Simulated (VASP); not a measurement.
# CuO (P4/mmm) in VASP: settings compared

Aim: see how the results for CuO move with the level of theory and the settings. Levels: PBE, PBEsol. Tasks: equation of state.

Everything below comes from runs of VASP 6.6.1. Logs are shortened: lines on timing, memory, paths and dates and some standing lists are left out, and cuts for length are marked.

### Step 1. Starting point

It takes space group P4/mmm (No. 123, tetragonal). The conventional cell has a = 4.161 Å, b = 4.161 Å, c = 3.888 Å, α = 90.00°, β = 90.00°, γ = 90.00°. Around Cu (site symmetry mmm) lie 4 O at 1.94 to 2.08 Å. Cu (site symmetry 4/mmm) has 6 O at 1.94 to 2.08 Å as nearest neighbours. O (site symmetry 4/mmm) has 6 Cu at 1.94 to 2.08 Å as nearest neighbours. O (site symmetry mmm) has 4 Cu at 1.94 to 2.08 Å as nearest neighbours.

Measurements of this composition are mostly on another form, of space group No. 15.

### Step 2. Equation of state, PBE, 10.54 Å³/atom (volume scaled by 0.94)

INCAR reads:

```
SYSTEM = CuO
ALGO = Normal ; EDIFF = 1E-7
ENCUT = 520 ; GGA = PE
ISIF = 2 ; ISMEAR = -1
LASPH = .True. ; LCHARG = .False.
LREAL = .False. ; LWAVE = .False.
NBANDS = 34 ; NELM = 80
PREC = Accurate ; SIGMA = 0.05
```

KPOINTS reads:

```
k-points
0
Gamma
  7 7 7
  0 0 0
```

POSCAR reads:

```
CuO
1.0
    4.0759960844      0.0000000000      0.0000000000
    0.0000000000      4.0759960844      0.0000000000
    0.0000000000      0.0000000000      3.8082810784
Cu O
3 3
Direct
    0.5000000000      0.0000000000      0.5000000000
    0.0000000000      0.5000000000      0.5000000000
    0.0000000000      0.0000000000      0.0000000000
    0.0000000000      0.0000000000      0.5000000000
    0.5000000000      0.0000000000      0.0000000000
    0.0000000000      0.5000000000      0.0000000000
```

Potentials or basis: VASP PAW PBE potentials, release 64 (Cu, O).

Command:

```bash
> cat potpaw_PBE.64/Cu/POTCAR potpaw_PBE.64/O/POTCAR > POTCAR
> mpirun -np 1 vasp_std > vasp.out
```

OUTCAR:

```text
SYSTEM = CuO
   EDIFF = 1E-7
   ENCUT = 520
   GGA = PE
   ISIF = 2
   ISMEAR = -1
   LASPH = .True.
   LREAL = .False.
   NELM = 80
   PREC = Accurate

 Found     40 irreducible k-points:

 Following reciprocal coordinates:
            Coordinates               Weight
  0.000000  0.000000  0.000000      1.000000
  0.142857  0.000000  0.000000      4.000000
  0.285714  0.000000  0.000000      4.000000
  0.428571  0.000000  0.000000      4.000000
  0.142857  0.142857  0.000000      4.000000
  0.285714  0.142857  0.000000      8.000000
   k-points           NKPTS =     40   k-points in BZ     NKDIM =     40   number of bands    NBANDS=     34
   number of dos      NEDOS =    301   number of ions     NIONS =      6
   total plane-waves  NPLWV =  25200
   dimension x,y,z NGX =    30 NGY =   30 NGZ =   28
   dimension x,y,z NGXF=    60 NGYF=   60 NGZF=   56
   ions per type =               3   3
   NGX,Y,Z   is equivalent  to a cutoff of  12.24, 12.24, 12.22 a.u.
   NGXF,Y,Z  is equivalent  to a cutoff of  24.47, 24.47, 24.45 a.u.
 SYSTEM =  CuO
   PREC   = accura    normal or accurate (medium, high low for compatibility)
   ISTART =      0    job   : 0-new  1-cont  2-samecut
   ICHARG =      2    charge: 1-file 2-atom 10-const
   ISPIN  =      1    spin polarized calculation?
   LNONCOLLINEAR =      F non collinear calculations
   LSORBIT =      F    spin-orbit coupling
   LASPH  =      T    aspherical Exc in radial PAW
   ENCUT  =  520.0 eV  38.22 Ry    6.18 a.u.   7.58  7.58  7.08*2*pi/ulx,y,z
   NELM   =     80;   NELMIN=  2; NELMDL= -5     # of ELM steps
   EDIFF  = 0.1E-06   stopping-criterion for ELM
   LREAL  =      F    real-space projection
   EDIFFG = 0.1E-05   stopping-criterion for IOM
   NSW    =      0    number of steps for IOM
   IBRION =     -1    ionic relax: 0-MD 1-quasi-New 2-CG
   NFREE  =      0    steps in history (QN), initial steepest desc. (CG)
   ISIF   =      2    stress and relaxation
   ISYM   =      2    0-nonsym 1-usesym 2-fastsym
   POTIM  = 0.5000    time-step for ionic-motion
   TEBEG  =    0.0;   TEEND  =   0.0 temperature during run
   PSTRESS=    0.0 pullay stress
   NELECT =      51.0000    total number of electrons
   NUPDOWN=      -1.0000    fix difference up-down
   EMIN   =  10.00;   EMAX   =-10.00  energy-range for DOS
   EFERMI =   0.00;   METHOD = LEGACY
   ISMEAR =    -1;   SIGMA  =   0.05  broadening in eV -4-tet -1-fermi 0-gaus
   EFERMI_NEDOS =   21; number of points for ismear=-14 and -15
   IALGO  =     38    algorithm
   IMIX   =      4    mixing-type and parameters
     AMIX     =   0.40;   BMIX     =  1.00
     AMIX_MAG =   1.60;   BMIX_MAG =  1.00
  volume/ion in A,a.u.               =      10.54        71.16
  Fermi-wavevector in a.u.,A,eV,Ry     =   1.523583  2.879154 31.583265  2.321304
  Thomas-Fermi vector in A             =   2.632006
   LORBIT       =      0    0 simple, 1 ext, 2 COOP (PROOUT), +10 PAW based schemes
   GGA     = PE    functional components
   LHFCALC =     F    Hartree Fock is set to
   AEXX    =    0.0000 exact exchange contribution
   IVDW    =     0    specifies the selected vdW correction
   LEPSILON=     F    determine dielectric tensor
   LRPA    =     F    only Hartree local field effects (RPA)
 non-spin polarized calculation
  energy-cutoff  :      520.00
  volume of cell :       63.27
 maximum number of plane-waves:      1718
   NGX = 15   NGY = 15   NGZ = 15

 number of electron      50.9999894 magnetization

 Free energy of the ion-electron system (eV)
  ---------------------------------------------------
  ext. energy  EPLUGINS =         0.00000000
  ---------------------------------------------------
  free energy    TOTEN  =       -27.76473731 eV

  energy without entropy =      -27.73738444  energy(sigma->0) =      -27.75106088

 E-fermi :   4.8871     XC(G=0): -11.5177

 val. band max:        4.8708954447   @ k =   0.0000   0.0000   0.4286
 cond. band min:       4.8927478518   @ k =   0.4286   0.2857   0.2857
 fundamental gap:      0.0218524071
 Fermi energy:         4.8871383967

 k-point     1 :       0.0000    0.0000    0.0000
  band No.  band energies     occupation
      1     -15.4611      2.00000
      2     -13.2744      2.00000
      3     -12.7955      2.00000
      4      -1.4760      2.00000
      5      -1.3431      2.00000
      6      -1.3431      2.00000
[... 26 lines left out ...]
     33      16.2132      0.00000
     34      16.8999      0.00000

 k-point     2 :       0.1429    0.0000    0.0000
  band No.  band energies     occupation
      1     -15.4191      2.00000
      2     -13.2561      2.00000
      3     -12.8258      2.00000
      4      -1.5030      2.00000
      5      -1.4527      2.00000
      6      -1.3463      2.00000
[... 26 lines left out ...]
     33      16.8142      0.00000
     34      16.8895      0.00000

 k-point     3 :       0.2857    0.0000    0.0000
  band No.  band energies     occupation
      1     -15.3197      2.00000
      2     -13.2059      2.00000
      3     -12.9076      2.00000
      4      -1.7784      2.00000
      5      -1.3923      2.00000
      6      -1.3535      2.00000
[... 26 lines left out ...]
     33      16.8604      0.00000
     34      17.7014      0.00000

 k-point     4 :       0.4286    0.0000    0.0000
  band No.  band energies     occupation
      1     -15.2344      2.00000
      2     -13.1366      2.00000
      3     -13.0089      2.00000
      4      -1.9148      2.00000
      5      -1.3596      2.00000
      6      -1.3327      2.00000
[... 26 lines left out ...]
     33      16.8302      0.00000
     34      17.4439      0.00000

 k-point     5 :       0.1429    0.1429    0.0000
  band No.  band energies     occupation
      1     -15.3772      2.00000
      2     -13.2391      2.00000
      3     -12.8528      2.00000
      4      -1.5517      2.00000
      5      -1.4654      2.00000
      6      -1.4303      2.00000
[... 26 lines left out ...]
     33      16.8917      0.00000
     34      17.0642      0.00000

 k-point     6 :       0.2857    0.1429    0.0000
  band No.  band energies     occupation
      1     -15.2782      2.00000
      2     -13.1934      2.00000
      3     -12.9260      2.00000
      4      -1.8000      2.00000
      5      -1.5114      2.00000
      6      -1.3725      2.00000
[... 26 lines left out ...]
     33      16.8937      0.00000
     34      17.2542      0.00000

 [... further k-points ...]

------------------------ aborting loop because EDIFF is reached ----------------------------------------

  FORCE on cell =-STRESS in cart. coord.  units (eV):
  Direction    XX          YY          ZZ          XY          YZ          ZX
  --------------------------------------------------------------------------------------
  -------------------------------------------------------------------------------------
  Total        4.2210008      4.2210008      7.1492658      0.0000000     -0.0000000      0.0000000
  in kB      106.8881375    106.8881375    181.0404057      0.0000000     -0.0000000      0.0000000
  external PRESSURE =     131.6055602 kB  Pullay stress =       0.0000000 kB

 VOLUME and BASIS-vectors are now :
 -----------------------------------------------------------------------------
  energy-cutoff  :      520.00
  volume of cell :       63.27
      direct lattice vectors                 reciprocal lattice vectors
     4.075996084  0.000000000  0.000000000     0.245338803  0.000000000  0.000000000
     0.000000000  4.075996084  0.000000000     0.000000000  0.245338803  0.000000000
     0.000000000  0.000000000  3.808281078     0.000000000  0.000000000  0.262585660

 POSITION                                       TOTAL-FORCE (eV/Angst)
 -----------------------------------------------------------------------------------
      2.03800      0.00000      1.90414         0.000000      0.000000      0.000000
      0.00000      2.03800      1.90414         0.000000      0.000000      0.000000
      0.00000      0.00000      0.00000         0.000000      0.000000      0.000000
      0.00000      0.00000      1.90414         0.000000      0.000000      0.000000
      2.03800      0.00000      0.00000         0.000000      0.000000      0.000000
      0.00000      2.03800      0.00000         0.000000      0.000000      0.000000
 -----------------------------------------------------------------------------------
    total drift:                                0.000000      0.000000     -0.000000

  FREE ENERGIE OF THE ION-ELECTRON SYSTEM (eV)
  ---------------------------------------------------
  free  energy   TOTEN  =       -27.7647373101 eV

  energy  without entropy=      -27.7373844416  energy(sigma->0) =      -27.75106088
```

OSZICAR:

```text
N       E                     dE             d eps       ncg     rms          rms(c)
DAV:   1     0.559019650781E+03    0.55902E+03   -0.23593E+04  2792   0.234E+03
DAV:   2     0.608266702221E+02   -0.49819E+03   -0.46744E+03  2740   0.487E+02
[... 12 lines left out ...]
DAV:  15    -0.277647553881E+02   -0.15032E-04   -0.26384E-04  4270   0.196E-01    0.376E-02
DAV:  16    -0.277647390585E+02    0.16330E-04   -0.28049E-05  4468   0.813E-02    0.158E-02
DAV:  17    -0.277647373092E+02    0.17493E-05   -0.19236E-05  4348   0.553E-02    0.341E-03
DAV:  18    -0.277647374564E+02   -0.14722E-06   -0.15364E-06  3048   0.111E-02    0.243E-03
DAV:  19    -0.277647373254E+02    0.13100E-06   -0.97096E-08  2068   0.613E-03    0.546E-04
DAV:  20    -0.277647373101E+02    0.15326E-07   -0.22848E-07  2548   0.363E-03
   1 F= -.27764737E+02 E0= -.27751061E+02  d E =-.273529E-01
```

stdout:

```text
POSCAR found type information on POSCAR CuO
 POSCAR found :  2 types and       6 ions
 scaLAPACK will be used
 LDA part: xc-table for (Slater+PW92), standard interpolation
 POSCAR, INCAR and KPOINTS ok, starting setup
 FFT: planning ... GRIDC
 FFT: planning ... GRID_SOFT
 FFT: planning ... GRID
 WAVECAR not read
 entering main loop
```

Run time: 1.8 min. Hardware: 1 thread of Intel Xeon Platinum 8375C at 2.90GHz (Ice Lake), shared host; peak memory 0.21 GiB.

Results:

```yaml
Free_energy: -27.7647 eV
Pressure: 13.2 GPa
Band_gap_on_the_k_mesh: none (metal or under the smearing width)
```

Caveat: an odd number of electrons without spin polarisation forces a metal; a magnetic or distorted state may lie lower; the run has no spin polarisation; semilocal functionals often make such compounds metallic where correlation or magnetic order opens a gap, which also shifts bond lengths.

### Step 3. Equation of state, PBE, 10.77 Å³/atom (volume scaled by 0.96)

INCAR reads:

```
ALGO = Normal ; EDIFF = 1E-7
ENCUT = 520 ; GGA = PE
ISIF = 2 ; ISMEAR = -1
LASPH = T ; LCHARG = F
LREAL = F ; LWAVE = F
NBANDS = 34 ; NELM = 80
PREC = Accurate ; SIGMA = 0.05
```

KPOINTS reads:

```
k-points
0
Gamma
  7 7 7
```

Edit POSCAR of step 2 so:

```diff
@@ -2,5 +2,5 @@
 1.0
-    4.0759960844      0.0000000000      0.0000000000
-    0.0000000000      4.0759960844      0.0000000000
-    0.0000000000      0.0000000000      3.8082810784
+    4.1047012280      0.0000000000      0.0000000000
+    0.0000000000      4.1047012280      0.0000000000
+    0.0000000000      0.0000000000      3.8351008429
 Cu O
```

Potentials or basis: VASP PAW PBE potentials, release 64 (Cu, O).

Command:

```bash
> cat potpaw_PBE.64/Cu/POTCAR potpaw_PBE.64/O/POTCAR > POTCAR
> mpirun -np 1 vasp_std > vasp.out
```

Wall time 1.8 min (1 thread of Intel Xeon Platinum 8375C at 2.90GHz (Ice Lake), shared host); peak memory 0.22 GiB.

Results (log left out):

```yaml
Free_energy: -27.8600 eV
Pressure: 9.1 GPa
Band_gap_on_the_k_mesh: none (metal or under the smearing width)
```

Caveat: an odd number of electrons without spin polarisation forces a metal; a magnetic or distorted state may lie lower; the run has no spin polarisation; semilocal functionals often make such compounds metallic where correlation or magnetic order opens a gap, which also shifts bond lengths.

### Step 4. Equation of state, PBE, 10.99 Å³/atom (volume scaled by 0.98)

INCAR reads:

```
SYSTEM = CuO
PREC = Accurate
ENCUT = 520
EDIFF = 1E-7
ISMEAR = -1
SIGMA = 0.05
LREAL = .FALSE.
LASPH = .TRUE.
NELM = 80
ALGO = Normal
ISIF = 2
LWAVE = .FALSE.
LCHARG = .FALSE.
GGA = PE
NBANDS = 34
```

KPOINTS reads:

```
Automatic mesh
0
G
  7 7 7
  0 0 0
```

Edit POSCAR of step 3 so:

```diff
@@ -2,5 +2,5 @@
 1.0
-    4.1047012280      0.0000000000      0.0000000000
-    0.0000000000      4.1047012280      0.0000000000
-    0.0000000000      0.0000000000      3.8351008429
+    4.1330104069      0.0000000000      0.0000000000
+    0.0000000000      4.1330104069      0.0000000000
+    0.0000000000      0.0000000000      3.8615506501
 Cu O
```

Command:

```bash
> cat potpaw_PBE.64/Cu/POTCAR potpaw_PBE.64/O/POTCAR > POTCAR
> mpirun -np 1 vasp_std > vasp.out
```

Run time: 1.9 min. Hardware: 1 thread of Intel Xeon Platinum 8375C at 2.90GHz (Ice Lake), shared host; peak memory 0.22 GiB.

It converged, with:

| Quantity | Value |
| --- | --- |
| Free energy | -27.9232 eV |
| Pressure | 5.5 GPa |
| Band gap on the k mesh | none (metal or under the smearing width) |

Caveat: an odd number of electrons without spin polarisation forces a metal; a magnetic or distorted state may lie lower; the run has no spin polarisation; semilocal functionals often make such compounds metallic where correlation or magnetic order opens a gap, which also shifts bond lengths.

### Step 5. Equation of state, PBE, 11.44 Å³/atom (volume scaled by 1.02)

INCAR reads:

```
PREC = Accurate ; ENCUT = 520
EDIFF = 1E-7 ; ISMEAR = -1
SIGMA = 0.05 ; LREAL = False
LASPH = True ; NELM = 60
ALGO = Normal ; ISIF = 2
LWAVE = False ; LCHARG = False
GGA = PE ; NBANDS = 34
```

KPOINTS reads:

```
regular mesh
0
Gamma
  7 7 7
```

Edit POSCAR of step 4 so:

```diff
@@ -2,5 +2,5 @@
 1.0
-    4.1330104069      0.0000000000      0.0000000000
-    0.0000000000      4.1330104069      0.0000000000
-    0.0000000000      0.0000000000      3.8615506501
+    4.1884936772      0.0000000000      0.0000000000
+    0.0000000000      4.1884936772      0.0000000000
+    0.0000000000      0.0000000000      3.9133897305
 Cu O
```

Command:

```bash
> cat potpaw_PBE.64/Cu/POTCAR potpaw_PBE.64/O/POTCAR > POTCAR
> mpirun -np 1 vasp_std > vasp.out
```

Run time: 1.8 min. Hardware: 1 thread of Intel Xeon Platinum 8375C at 2.90GHz (Ice Lake), shared host; peak memory 0.22 GiB.

It converged, with:

| Item | Value |
| --- | --- |
| Free energy | -27.9668 eV |
| Pressure | -0.5 GPa |
| Band gap on the k mesh | none (metal or under the smearing width) |

Caveat: an odd number of electrons without spin polarisation forces a metal; a magnetic or distorted state may lie lower; the run has no spin polarisation; semilocal functionals often make such compounds metallic where correlation or magnetic order opens a gap, which also shifts bond lengths.

### Step 6. Equation of state, PBE, 11.67 Å³/atom (volume scaled by 1.04)

INCAR reads:

```
PREC = Accurate
ENCUT = 520
EDIFF = 1E-7
ISMEAR = -1
SIGMA = 0.05
LREAL = False
LASPH = True
NELM = 80
ALGO = Normal
ISIF = 2
LWAVE = False
LCHARG = False
GGA = PE
NBANDS = 34
```

KPOINTS reads:

```
Automatic mesh
0
Gamma
  7 7 7
```

Edit POSCAR of step 5 so:

```diff
@@ -2,5 +2,5 @@
 1.0
-    4.1884936772      0.0000000000      0.0000000000
-    0.0000000000      4.1884936772      0.0000000000
-    0.0000000000      0.0000000000      3.9133897305
+    4.2156924503      0.0000000000      0.0000000000
+    0.0000000000      4.2156924503      0.0000000000
+    0.0000000000      0.0000000000      3.9388020641
 Cu O
```

Potentials or basis: VASP PAW PBE potentials, release 64 (Cu, O).

Command:

```bash
> cat potpaw_PBE.64/Cu/POTCAR potpaw_PBE.64/O/POTCAR > POTCAR
> mpirun -np 1 vasp_std > vasp.out
```

Run time: 1.9 min. Hardware: 1 thread of Intel Xeon Platinum 8375C at 2.90GHz (Ice Lake), shared host; peak memory 0.22 GiB.

Results (log left out):

* Free energy: -27.9530 eV
* Pressure: -3.1 GPa
* Band gap on the k mesh: none (metal or under the smearing width)

Caveat: an odd number of electrons without spin polarisation forces a metal; a magnetic or distorted state may lie lower; the run has no spin polarisation; semilocal functionals often make such compounds metallic where correlation or magnetic order opens a gap, which also shifts bond lengths.

### Step 7. Equation of state, PBE, 11.89 Å³/atom (volume scaled by 1.06)

INCAR reads:

```
ALGO = Normal ; EDIFF = 1E-7
ENCUT = 520 ; GGA = PE
ISIF = 2 ; ISMEAR = -1
LASPH = True ; LCHARG = False
LREAL = False ; LWAVE = False
NBANDS = 34 ; NELM = 100
PREC = Accurate ; SIGMA = 0.05
```

KPOINTS reads:

```
k-points
0
Gamma
  7 7 7
```

Edit POSCAR of step 6 so:

```diff
@@ -2,5 +2,5 @@
 1.0
-    4.2156924503      0.0000000000      0.0000000000
-    0.0000000000      4.2156924503      0.0000000000
-    0.0000000000      0.0000000000      3.9388020641
+    4.2425447185      0.0000000000      0.0000000000
+    0.0000000000      4.2425447185      0.0000000000
+    0.0000000000      0.0000000000      3.9638906518
 Cu O
```

Command:

```bash
> cat potpaw_PBE.64/Cu/POTCAR potpaw_PBE.64/O/POTCAR > POTCAR
> mpirun -np 1 vasp_std > vasp.out
```

Wall time 2 min (1 thread of Intel Xeon Platinum 8375C at 2.90GHz (Ice Lake), shared host); peak memory 0.22 GiB.

The run converged. Its results:

```yaml
Free_energy: -27.9187 eV
Pressure: -5.4 GPa
Band_gap_on_the_k_mesh: none (metal or under the smearing width)
```

Caveat: an odd number of electrons without spin polarisation forces a metal; a magnetic or distorted state may lie lower; the run has no spin polarisation; semilocal functionals often make such compounds metallic where correlation or magnetic order opens a gap, which also shifts bond lengths.

### Step 8. Equation of state, PBE

This step only gathers the single runs of the series.

What came out:

```yaml
Equilibrium_volume: 11.41 Å³/atom
Bulk_modulus_at_fixed_shape_and_positions: 140 GPa
Pressure_derivative_of_the_bulk_modulus: 4.7
```

Energy against volume, from the lowest point:
| volume (Å³/atom) | energy (meV/atom) |
| --- | --- |
| 10.545 | 33.68 |
| 10.769 | 17.81 |
| 10.994 | 7.28 |
| 11.218 | 1.51 |
| 11.442 | 0.00 |
| 11.667 | 2.31 |
| 11.891 | 8.01 |

Caveat: the cell was scaled at fixed shape and fractional positions, which overstates the stiffness of a crystal with free parameters, most of all of layers and chains; the run has no spin polarisation.

(Part 1 of 2 ends here.)
